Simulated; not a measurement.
**Mo5As4: a trial structure relaxed**

Where does Mo5As4 go from the start given, structure listed in a database for this formula (I4/m, No. 87)?

Method: DFT PBE, scalar-relativistic, plane waves, PAW.

## Step 1: The system as given

Symmetry: I4/m, No. 87, tetragonal system. Conventional cell: a = 9.628 Å, b = 9.628 Å, c = 3.294 Å, α = 90.00°, β = 90.00°, γ = 90.00°. Around Mo (site symmetry m) lie 5 As at 2.49 to 2.67 Å and 2 Mo at 2.80 Å. Around Mo (site symmetry 4/m) lie 4 As at 2.80 Å and 8 Mo at 2.80 Å. As (site symmetry m) has 6 Mo at 2.49 to 2.80 Å as nearest neighbours.

As a file:

```cif
data_structure
_symmetry_space_group_name_H-M 'P 1'
_symmetry_Int_Tables_number 1
_cell_length_a 7.0040
_cell_length_b 7.0040
_cell_length_c 7.0040
_cell_angle_alpha 93.169
_cell_angle_beta 93.169
_cell_angle_gamma 152.802
_cell_volume 152.64
loop_
_atom_site_label
_atom_site_type_symbol
_atom_site_fract_x
_atom_site_fract_y
_atom_site_fract_z
_atom_site_occupancy
Mo1 Mo 0.62056 0.70149 0.32204 1
Mo2 Mo 0.70149 0.37944 0.08093 1
Mo3 Mo 0.29851 0.62056 0.91907 1
Mo4 Mo 0.37944 0.29851 0.67796 1
Mo5 Mo 0.00000 0.00000 0.00000 1
As1 As 0.71531 0.94255 0.65786 1
As2 As 0.94255 0.28469 0.22725 1
As3 As 0.05745 0.71531 0.77275 1
As4 As 0.28469 0.05745 0.34214 1
```

## Step 2: Probe: one point at the start

input.yaml

```yaml
crystal:
  lattice:
    - [-4.8137588498, 4.8137588498, 1.6468269499]
    - [4.8137588498, -4.8137588498, 1.6468269499]
    - [4.8137588498, 4.8137588498, -1.6468269499]
  atoms:
    - { symbol: Mo, position: [0.62055808, 0.70148621, 0.32204429] }
    - { symbol: Mo, position: [0.70148621, 0.37944192, 0.08092814] }
    - { symbol: Mo, position: [0.29851379, 0.62055808, 0.91907186] }
    - { symbol: Mo, position: [0.37944192, 0.29851379, 0.67795571] }
    - { symbol: Mo, position: [0.0, 0.0, 0.0] }
    - { symbol: As, position: [0.71530942, 0.94255461, 0.65786403] }
    - { symbol: As, position: [0.94255461, 0.28469058, 0.2272452] }
    - { symbol: As, position: [0.05744539, 0.71530942, 0.7727548] }
    - { symbol: As, position: [0.28469058, 0.05744539, 0.34213597] }
basis:
  ecutwfc: 420
kpoints:
  mp_grid: { grid: [6, 6, 6] }
hamiltonian:
  xc: pbe
scf:
  occupations: { method: gaussian, width: 0.1 }
  lower_state_search: "off"
output:
  forces: true
  stress: true
  eigenvalues: true
```

Started as:

```
$ dft run input.yaml --threads 4 --pin off --max-ram 8192MiB --backend cpu --events-out ev --progress --plain --runs-dir out
```

The log of the run:

```text
Warning: RAYON_NUM_THREADS=4 ignored (pool sized by the plan → 4); use --threads N
basis.fft_grid_basis auto: the FFT boxes are laid along the combinations [[1, 1, 0], [0, 1, 0], [0, 0, 1]] of the cell's own vectors, 3.294, 7.004 and 7.004 Å long. The dense box has 24×48×48 points. Along the cell's own vectors, as sized, it would have 48×48×48, 2.00 times as many. Of the 8 symmetry operations that the crystal satisfies within crystal.symmetry.tolerance (time reversal apart; of a slab, those that keep its plane) the dense box along the cell's own vectors carries 8, and the one as laid loses 6 of those. basis.fft_grid_basis: typed keeps the cell's own vectors: state it where this run's energies or levels are differenced outside the engine with another run's, or held beside a run that keeps those vectors.
Engine: dft, x86_64-unknown-linux-gnu
Pseudopotentials: kind: paw
Pseudopotential: Mo, paw, valence charge 14, recommended cutoff 420 eV (normal), Mo.paw
Pseudopotential: As, paw, valence charge 15, recommended cutoff 420 eV (normal), As.paw
Functional definition: PBE
  parameter kappa = 0.804
  parameter beta = 0.06672455060314922
  exchange = pbe_x(kappa = kappa, mu = beta*pi^2/3)
  correlation = pbe_c(beta = beta)
Crystal: 9 atoms, lattice volume = 152.643 Å³
Basis set: ecut = 420 eV, 2993 PW (Γ), FFT grids on a1+a2, a2, a3, exchange–correlation on 48×96×96 points (8 copies of the dense FFT grid, shifted against one another)
Bands: 78, of which v1, the nominal top of the filled ones, is band 65 counted from 1 (64 counted from 0)
Symmetry: 8 space group operations
Space group: I4/m (ITA 87), of the structure as read, at distance tolerance 5.3e-5 Å
k-points: 36 of 216
Non-local potential: Mo, projectors of the file, l = 0: 3, l = 1: 2, l = 2: 2, l = 3: 1
Non-local potential: As, projectors of the file, l = 0: 2, l = 1: 2, l = 2: 3, l = 3: 1
PAW form: soft (Blöchl's): semilocal exchange-correlation on the pseudo side does not see the compensation charge
PAW one-centre angular grid: Mo, 590 points (default); XC on 64 Gauss nodes
PAW one-centre angular grid: As, 590 points (default); XC on 64 Gauss nodes
Initial density: superposition of atomic densities (neutral atoms: chi_scale 0, normalization atom), corrected by the library's trained network
Initial wavefunctions: pseudopotential atomic-orbital guess
Functional: x = pbe(κ = 0.804, μ = 0.2195149727645171), c = pbe(β = 0.06672455060314922)
SCF iter   1: F=—  HF=-44207.234117 eV  |F-HF|=—  |Δ(HF+E_count)|=         —  Δρ=7.09e-3  dr2=6.55e-2  ethr=1.77e-3  ⟨swp⟩=5.8  Hψ=9500  notcnv=0
preconditioner: auto → LDOS  [metal: Δε(μ)=0.008 eV  Ē_g=6.388 eV  σ=0.100 eV  W_gap=0.05  n_scr=48 (ndim 8)  ℏωp=21.3 eV  f_vac=0.025  D(μ)=3.19/eV (n_scr^D=12)  β→1.0]
SCF iter   2: F=—  HF=-44207.238501 eV  |F-HF|=—  |Δ(HF+E_count)|=   4.38e-3  Δρ=4.86e-3  dr2=8.76e-2  ethr=5.04e-5  ⟨swp⟩=2.0  Hψ=4976  notcnv=0
SCF iter   3: F=—  HF=-44207.228511 eV  |F-HF|=—  |Δ(HF+E_count)|=   9.99e-3  Δρ=1.43e-3  dr2=8.43e-3  ethr=5.04e-5  ⟨swp⟩=2.0  Hψ=3378  notcnv=0
SCF iter   4: F=—  HF=-44207.227695 eV  |F-HF|=—  |Δ(HF+E_count)|=   8.16e-4  Δρ=2.15e-4  dr2=1.01e-4  ethr=6.49e-6  ⟨swp⟩=2.0  Hψ=3063  notcnv=0
SCF iter   5: F=—  HF=-44207.227670 eV  |F-HF|=—  |Δ(HF+E_count)|=   2.53e-5  Δρ=7.14e-5  dr2=2.64e-5  ethr=7.74e-8  ⟨swp⟩=2.2  Hψ=3981  notcnv=0
SCF iter   6: F=—  HF=-44207.227670 eV  |F-HF|=—  |Δ(HF+E_count)|=   1.02e-7  Δρ=1.50e-5  dr2=5.07e-7  ethr=2.03e-8  ⟨swp⟩=2.0  Hψ=3565  notcnv=0
SCF iter   7: F=-44207.227670 eV  HF=-44207.227670 eV  |F-HF|=1.35e-8  |Δ(HF+E_count)|=   3.23e-8  Δρ=4.09e-6  dr2=3.14e-8  ethr=7.69e-11  ⟨swp⟩=8.6  Hψ=10987  notcnv=0
SCF 1 converged in 7 iterations: F = -44207.227670 eV  dr2 = 3.14e-8
SCF converged after 7 iterations
Free energy (F): -44207.227670 eV
Harris-Foulkes:  -44207.227670 eV  (|F-HF|=1.35e-8)
Internal energy: -44207.211240 eV  (E = F + TS)
E sigma→0 (E₀):  -44207.219455 eV
Entropy (-TS):   -0.016430 eV (-1.826 meV/atom)
Fermi energy:    17.018246 eV
--- Per-component energies (eV) ---
  E_band       = -1119.395128
  E_kinetic    = 2628.704077
  E_local      = -10949.767210  (includes V_loc(G=0)·N_el)
  E_nonlocal   = -1963.264542
  E_hartree    = 5215.797048
  E_xc         = -1238.819029
  E_vxc        = -1468.563629  (∫ρ·V_xc dr)
  E_paw        = -23351.681420  (= ΣΔE_a)
  E_vpaw       = 201.898163  (= ΣTr[D̂ρ^β])
  E_aug_tail   = 0.000227  (compensation charges beyond the density's cutoff)
  E_ewald      = -14548.180390
  E_smearing   = -0.016430  (= −TS)
  E_closure    = -0.000000  (closes the sum)
  Σ components = -44207.227670   (vs F -44207.227670, Δ=0.00e0)
--- Forces (eV/Å), atoms counted from 1 ---
  atom   1  Mo    -0.03943725     0.12506545     0.00000000
  atom   2  Mo    -0.12506545    -0.03943725    -0.00000000
  atom   3  Mo     0.12506545     0.03943725    -0.00000000
  atom   4  Mo     0.03943725    -0.12506545     0.00000000
  atom   5  Mo     0.00000000    -0.00000000     0.00000000
  atom   6  As     0.01254899    -0.17983874     0.00000000
  atom   7  As     0.17983874     0.01254899     0.00000000
  atom   8  As    -0.17983874    -0.01254899     0.00000000
  atom   9  As    -0.01254899     0.17983874     0.00000000
  max |Σ_I F_I| component: 5.55e-17 eV/Å
--- Stress (GPa, compression-positive) ---
        2.753732       0.000001       0.000000
       -0.000001       2.753732      -0.000000
        0.000000      -0.000000       0.780893
  P = ⅓ Tr σ = 2.0961 GPa (20.961 kbar)
--- Band table (eV; the first three rows and the last of 36) ---
  k-point 0: bands = ["-44.3054", "-44.0647", "-44.0515", "-44.0515", "-44.0495", "-18.9398", "-18.9311", "-18.9311", "-18.9299", "-18.9263", "-18.9177", "-18.9177", "-18.9111", "-18.8990", "-18.8990", "-18.8910", "-18.8868", "-18.8768", "-18.8768", "-18.8713", "-18.8709", "-18.8688", "-18.8546", "-18.8496", "-18.8496", "-18.6210", "-18.6210", "-18.3484", "-18.3006", "-18.2760", "-18.1538", "-18.1538", "-18.1353", "-18.1353", "-18.0972", "-18.0889", "-18.0608", "-17.9449", "-17.8851", "-17.8851", "3.7100", "5.1436", "5.1436", "5.8133", "10.3579", "10.9494", "11.4081", "11.4081", "12.3669", "13.1993", "13.7530", "13.7530", "13.8164", "14.0857", "14.0857", "14.3833", "14.8292", "14.8292", "15.0576", "15.2136", "15.4447", "15.4447", "15.9088", "16.0679", "16.9195", "17.0050", "17.3701", "17.8771", "18.5546", "18.5938", "18.7003", "18.7003", "19.2550", "19.2550", "19.9981", "19.9981", "20.0463", "20.0899"]
  k-point 1: bands = ["-44.3051", "-44.0669", "-44.0569", "-44.0515", "-44.0422", "-18.9443", "-18.9337", "-18.9310", "-18.9291", "-18.9263", "-18.9189", "-18.9170", "-18.9111", "-18.9021", "-18.8966", "-18.8884", "-18.8838", "-18.8800", "-18.8790", "-18.8691", "-18.8685", "-18.8672", "-18.8549", "-18.8499", "-18.8494", "-18.6265", "-18.6185", "-18.3535", "-18.2946", "-18.2648", "-18.1548", "-18.1467", "-18.1442", "-18.1355", "-18.0969", "-18.0744", "-18.0658", "-17.9491", "-17.8954", "-17.8850", "3.7850", "5.0105", "5.1855", "5.7748", "10.4393", "10.9181", "11.3221", "11.6215", "12.4227", "13.0975", "13.6137", "13.7700", "13.9409", "14.0496", "14.2033", "14.3514", "14.5749", "14.7760", "15.1571", "15.2988", "15.3958", "15.5286", "16.0845", "16.1602", "16.8322", "16.9786", "17.3367", "17.6058", "18.3238", "18.4985", "18.6927", "18.7651", "18.9903", "19.1776", "20.1306", "20.1555", "20.1707", "20.1862"]
  k-point 2: bands = ["-44.3044", "-44.0718", "-44.0589", "-44.0515", "-44.0361", "-18.9534", "-18.9345", "-18.9320", "-18.9295", "-18.9258", "-18.9216", "-18.9156", "-18.9116", "-18.9046", "-18.8931", "-18.8868", "-18.8832", "-18.8816", "-18.8780", "-18.8699", "-18.8650", "-18.8630", "-18.8552", "-18.8504", "-18.8491", "-18.6367", "-18.6138", "-18.3626", "-18.2941", "-18.2224", "-18.1601", "-18.1569", "-18.1358", "-18.1236", "-18.1019", "-18.0980", "-18.0325", "-17.9583", "-17.9213", "-17.8849", "3.9997", "4.6918", "5.3015", "5.6574", "10.5755", "10.9346", "11.2038", "12.0391", "12.5448", "12.9321", "13.3501", "13.7555", "13.9530", "14.0223", "14.2963", "14.3753", "14.4687", "14.6597", "15.1544", "15.2460", "15.5494", "15.7848", "16.2737", "16.4137", "16.6609", "16.8849", "17.0467", "17.4067", "17.9599", "18.3653", "18.4409", "18.7665", "18.9779", "19.0155", "19.9600", "20.0511", "20.3656", "20.5686"]
  k-point 35: bands = ["-44.3027", "-44.0740", "-44.0740", "-44.0426", "-44.0293", "-18.9609", "-18.9609", "-18.9265", "-18.9253", "-18.9234", "-18.9228", "-18.9172", "-18.9172", "-18.8963", "-18.8963", "-18.8912", "-18.8783", "-18.8701", "-18.8701", "-18.8692", "-18.8692", "-18.8586", "-18.8550", "-18.8545", "-18.8468", "-18.6336", "-18.6336", "-18.3862", "-18.2325", "-18.1874", "-18.1760", "-18.1760", "-18.1182", "-18.1061", "-18.1061", "-18.0446", "-18.0310", "-17.9854", "-17.9405", "-17.9405", "4.7671", "4.7671", "4.8677", "4.9521", "10.9203", "10.9602", "11.7736", "12.2614", "12.2614", "12.7201", "13.5718", "13.5718", "13.9290", "14.0010", "14.0010", "14.3628", "14.7213", "14.8657", "14.8657", "15.7391", "15.8467", "16.0451", "16.0451", "16.4277", "16.6134", "16.6134", "16.9352", "17.1307", "17.5840", "17.6339", "17.8871", "18.5985", "18.9263", "18.9263", "19.3321", "19.6492", "19.6492", "21.5975"]
```

Wall time 16 s (4 threads of Intel Xeon at 2.50GHz (Skylake/Cascade Lake), shared host); peak memory 0.77 GiB.

From the probe: pressure 2.1 GPa, largest force 0.18 eV/Å, gap on this mesh none (metal). The gap decides the next run's mesh: 12×12×12 points.

(Continued in part 2 of 2.)
